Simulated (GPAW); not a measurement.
# SiTe2 (P-3m1) in GPAW: equation of state

How stiff is SiTe2 in PBEsol, and what volume does it want? The cell is scaled to several volumes.

Everything below comes from runs of GPAW 26.7.0. Logs are shortened: lines on timing, memory, paths and dates and some standing lists are left out, and cuts for length are marked. The log counts tension as positive stress, the text compression.

**1. The structure**

The structure is trigonal, space group P-3m1 (No. 164). The conventional cell has a = 3.800 Å, b = 3.800 Å, c = 7.079 Å, α = 90.00°, β = 90.00°, γ = 120.00°. Around Te (site symmetry 3m) lie 3 Si at 2.72 Å. Si (site symmetry -3m) has 6 Te at 2.72 Å as nearest neighbours.

The cell comes from a database or a generator and needn't be the stable form of this composition.

**2. Equation of state, PBEsol**

run.py reads:

```python
from ase import Atoms
from ase.eos import EquationOfState
from ase.io import Trajectory
from ase.units import GPa
from gpaw import GPAW, PW, setup_paths

setup_paths.insert(0, '.')

atoms = Atoms(['Te', 'Te', 'Si'],
              cell=[[3.8004703723, 0.0, 0.0],
                    [-1.9002351861, 3.2913038887, 0.0],
                    [0.0, 0.0, 7.0790864]],
              scaled_positions=[[0.6666666667, 0.3333333333, 0.2265916],
                                [0.3333333333, 0.6666666667, 0.7734084],
                                [0.0, 0.0, 0.0]],
              pbc=True)

traj = Trajectory('eos.traj', 'w')
volumes, energies = [], []
for x in [0.94, 0.96, 0.98, 1.0, 1.02, 1.04, 1.06]:
    a = atoms.copy()
    a.set_cell(atoms.cell * x**(1 / 3), scale_atoms=True)
    calc = GPAW(mode=PW(600),
                xc='PBEsol',
                kpts={'size': (8, 8, 4), 'gamma': True},
                occupations={'name': 'fermi-dirac', 'width': 0.05},
                nbands=17,
                convergence={'density': 1e-05, 'energy': 1e-05},
                maxiter=150,
                txt=f'eos-{x:.2f}.txt')
    a.calc = calc
    energies.append(a.get_potential_energy(force_consistent=True))
    volumes.append(a.get_volume())
    p = -a.get_stress()[:3].mean() / GPa
    calc.write(f'eos-{x:.2f}.gpw')
    traj.write(a)
    print(f'{x:.2f} {volumes[-1]:10.4f} A^3 {energies[-1]:14.6f} eV {p:9.3f} GPa', flush=True)

v0, e0, B = EquationOfState(volumes, energies, eos='birchmurnaghan').fit()
print(f'V0 = {v0:.4f} A^3, E0 = {e0:.6f} eV, B0 = {B / GPa:.2f} GPa')
```

Potentials or basis: PAW data sets generated in the run's folder for this functional, pw.

Launch:

```bash
$ gpaw-setup -f PBEsol Si Te
$ OMP_NUM_THREADS=1 python run.py
```

The log of the run:

```text
__  _  _
 | _ |_)|_||  |
 |__||  | ||/\| - 26.7.0

Input parameters:
  mode=PW(ecut=600.0),
  convergence={'density': 1e-05, 'energy': 1e-05},
  kpts=MonkhorstPack(size=(8, 8, 4), gamma=True),
  maxiter=150,
  nbands=17,
  occupations=Occupations(name='fermi-dirac', width=0.05),
  xc=XC(name='PBEsol')

Diagonalizing LCAO Hamiltonian
Converting LCAO to pw mode

        Te

            Te

       Si

Atoms  # Å, Bohr magnetons
|   | symbol |         x |        y |        z |    initial magnetic moments |
|---|--------|-----------|----------|----------|-----------------------------|
| 0 |     Te |  1.861444 | 1.074705 | 1.571316 | ( 0.0000,  0.0000,  0.0000) |
| 1 |     Te | -0.000000 | 2.149410 | 5.363258 | ( 0.0000,  0.0000,  0.0000) |
| 2 |     Si |  0.000000 | 0.000000 | 0.000000 | ( 0.0000,  0.0000,  0.0000) |

Unit cell  # Å
| periodic |         x |        y |        z |  lengths |     angles |
|----------|-----------|----------|----------|----------|------------|
|      yes |  3.722888 | 0.000000 | 0.000000 | 3.722888 |  90.000000 |
|      yes | -1.861444 | 3.224116 | 0.000000 | 3.722888 |  90.000000 |
|      yes |  0.000000 | 0.000000 | 6.934575 | 6.934575 | 120.000000 |

Number of symmetries: 12
Symmetry operations  # r_c * U_cc + t_c -> r_c
|    | kind |            matrix            |
|----|------|------------------------------|
|  0 |  σ   |  1, 1, 0,  0,-1, 0,  0, 0, 1 |
|  1 |  S6  |  1, 1, 0, -1, 0, 0,  0, 0,-1 |
|  2 |  E   |  1, 0, 0,  0, 1, 0,  0, 0, 1 |
|  3 |  C2  |  1, 0, 0, -1,-1, 0,  0, 0,-1 |
|  4 |  C2  |  0, 1, 0,  1, 0, 0,  0, 0,-1 |
|  5 |  C3  |  0, 1, 0, -1,-1, 0,  0, 0, 1 |
|  6 |  S6  |  0,-1, 0,  1, 1, 0,  0, 0,-1 |
|  7 |  σ   |  0,-1, 0, -1, 0, 0,  0, 0, 1 |
|  8 |  σ   | -1, 0, 0,  1, 1, 0,  0, 0, 1 |
|  9 |  i   | -1, 0, 0,  0,-1, 0,  0, 0,-1 |
| 10 |  C3  | -1,-1, 0,  1, 0, 0,  0, 0, 1 |
| 11 |  C2  | -1,-1, 0,  0, 1, 0,  0, 0,-1 |

BZ-sampling:
  Number of BZ points: 256
  Number of IBZ points: 35

  Monkhorst-Pack size: [8, 8, 4]
  Monkhorst-Pack shift: [0.0625, 0.0625, 0.125]

K-points  # in reciprocal-cell coordinates
|     |                                coordinates |     weight |
|-----|--------------------------------------------|------------|
|   0 | (  0.00000000,   0.00000000,   0.00000000) | 0.00390625 |
|   1 | (  0.00000000,   0.00000000,   0.25000000) | 0.00781250 |
|   2 | (  0.00000000,   0.00000000,   0.50000000) | 0.00390625 |
|   3 | (  0.12500000,   0.00000000,  -0.25000000) | 0.02343750 |
|   4 | (  0.12500000,   0.00000000,   0.00000000) | 0.02343750 |
|   5 | (  0.12500000,   0.00000000,   0.25000000) | 0.02343750 |
|   6 | (  0.12500000,   0.00000000,   0.50000000) | 0.02343750 |
|   7 | (  0.25000000,  -0.12500000,   0.00000000) | 0.02343750 |
|   8 | (  0.25000000,  -0.12500000,   0.25000000) | 0.04687500 |
|   9 | (  0.25000000,  -0.12500000,   0.50000000) | 0.02343750 |
| ... |                                            |            |
|  34 | (  0.50000000,   0.50000000,   0.50000000) | 0.01171875 |

Plane wave coefficients: 2800
Cutoff: 600.0 eV

Spin-components: 1 (collinear spins)
Bands:           17
Projectors:      15
Spin-degeneracy: 2
Datatype:        complex128

Parallelization:
  kpt:    1
  domain: 1
  band:   1

Density:
  Valence electrons: 16.0
  Components: 1
  Grid points: [24 24 40]
  Charge: 0.0  # |e|

Potential:
  Grid points: [24 24 40]

species:
  Te:
    name:    Tellurium
    Z:       52.0
    valence: 6
    core:    46
    charge:  0.0  # [|e|]
    compensation charges:
      type: gauss
      rc: 0.36  # [Å]
      lmax: 2
    cutoffs:
      filter: 2.09  # [Å]
      core: 3.17  # [Å]
    projectors
    | kind |    occ | energy [eV] | rcut [Å] |
    |------|--------|-------------|----------|
    |   5s |  2.000 |     -15.132 |    1.180 |
    |   5p |  4.000 |      -5.970 |    1.196 |
    |    s |        |      12.080 |    1.180 |
    |    p |        |      21.241 |    1.196 |
    |    d |        |       0.000 |    1.238 |

    Using partial waves for Te as LCAO basis

  Si:
    name:    Silicon
    Z:       14.0
    valence: 4
    core:    10
    charge:  0.0  # [|e|]
    compensation charges:
      type: gauss
      rc: 0.33  # [Å]
      lmax: 2
    cutoffs:
      filter: 1.86  # [Å]
      core: 2.06  # [Å]
    projectors
    | kind |    occ | energy [eV] | rcut [Å] |
    |------|--------|-------------|----------|
    |   3s |  2.000 |     -10.768 |    1.058 |
    |   3p |  2.000 |      -4.057 |    1.058 |
    |    s |        |      16.444 |    1.058 |
    |    p |        |      23.155 |    1.058 |
    |    d |        |       0.000 |    1.058 |

    Using partial waves for Si as LCAO basis

Reference energy: -377295.513867  # eV

eigensolver:
  PPCG
  Converge bands: occupied
  niter=2

density mixing:
  MSR1-Mixer
  Pratt-step length: 0.05
  Maximum mixing coefficient: 0.75
  Old densities: 10
  SVD Regularization: 0.005
  Good broyden scale: 1.0
  Trust region scale: 1.0
  Backstep threshold: 4.0
  History deletion threshold: 6.0
  Fourier metric: weight=20.0, sigma=0.015

occupation numbers:
  Fermi-Dirac:
    width: 0.0500  # eV

poisson solver:
  ecut: 4800.0  # eV

xc functional:
  name: PBEsol with 2 nearest neighbor stencil

convergence criteria:
- Maximum integral of absolute [dens]ity change: 1e-05 electrons / valence electron
- Maximum [total energy] change in last 3 cyles: 1e-05 eV / valence electron
- Maximum integral of absolute [eigenst]ate change: 4e-08 eV^2 / valence electron
maximum number of iterations: 150

SCF iterations
|iter     | |      energy | eigst |  dens |
|---------|-|-------------|-------|-------|
|iter:   1| |  -12.922699 | -0.10 |       |
|iter:   2| |  -12.918096 | -2.10 | -1.15 |
|iter:   3| |  -12.877274 | -2.98 | -1.19 |
|iter:   4| |  -12.867907 | -3.41 | -1.63 |
|iter:   5| |  -12.868010 | -5.02 | -2.36 |
|iter:   6| |  -12.867962c| -5.73 | -2.67 |
|iter:   7| |  -12.867966c| -6.99 | -3.45 |
|iter:   8| |  -12.867967c| -8.02c| -4.13 |
|iter:   9| |  -12.867967c| -8.70c| -5.09c|

Converged in 9 steps
Energy contributions relative to reference atoms: (reference = -377295.513867)

Energy contributions:
  Kinetic:          23.891101
  Coulomb:         -21.142126
  Zero:              0.203589
  External:          0.000000
  Xc:              -15.815341
  Entropy:          -0.010380
  Spinorbit:         0.000000
  ----------------------------
  Free energy:     -12.873157
  Extrapolated:    -12.867967

dipole moment: (-4.053127, -7.020223, -15.099415)  # |e|*Ang

Fermi level: 5.807
Eigenvalues  # (at kpt = [0.000, 0.000, 0.000])
| band index |      eig [eV] | occ [0-2] |
|------------|---------------|-----------|
|          0 |        -8.123 |     2.000 |
|          1 |        -5.940 |     2.000 |
|          2 |        -0.764 |     2.000 |
|          3 |         4.829 |     2.000 |
|          4 |         5.139 |     2.000 |
|          5 |         5.139 |     2.000 |
[... 9 lines left out ...]
|         15 |        13.912 |     0.000 |
|         16 |        14.430 |     0.000 |

No gap
No difference between direct/indirect transitions

Stress tensor  # eV/Ang^3
|         x |         y |         z |
|-----------|-----------|-----------|
| -0.007682 |  0.000000 |  0.000000 |
|  0.000000 | -0.007682 |  0.000000 |
|  0.000000 |  0.000000 | -0.020195 |

# Writing to eos-0.94.gpw (mode='')
```

Run time: 2.8 min. Hardware: 1 thread of Arm Neoverse V2, shared host; peak memory 0.26 GiB.

What came out:

```yaml
Equilibrium_volume: 28.60 Å³/atom
Bulk_modulus_at_fixed_shape_and_positions: 59 GPa
Pressure_derivative_of_the_bulk_modulus: 4.6
```

Energy against volume, from the lowest point:
```csv
volume (Å³/atom),energy (meV/atom)
27.745,4.50
28.336,0.00
28.926,0.19
29.516,4.57
30.107,12.68
30.697,24.10
31.287,38.46
```

Caveat: the cell was scaled at fixed shape and fractional positions, which overstates the stiffness of a crystal with free parameters, most of all of layers and chains; this functional lacks dispersion, which binds the layers, so the pressure and a relaxed spacing across them are unreliable. The run has no spin-orbit coupling, so splittings on Te are missing.
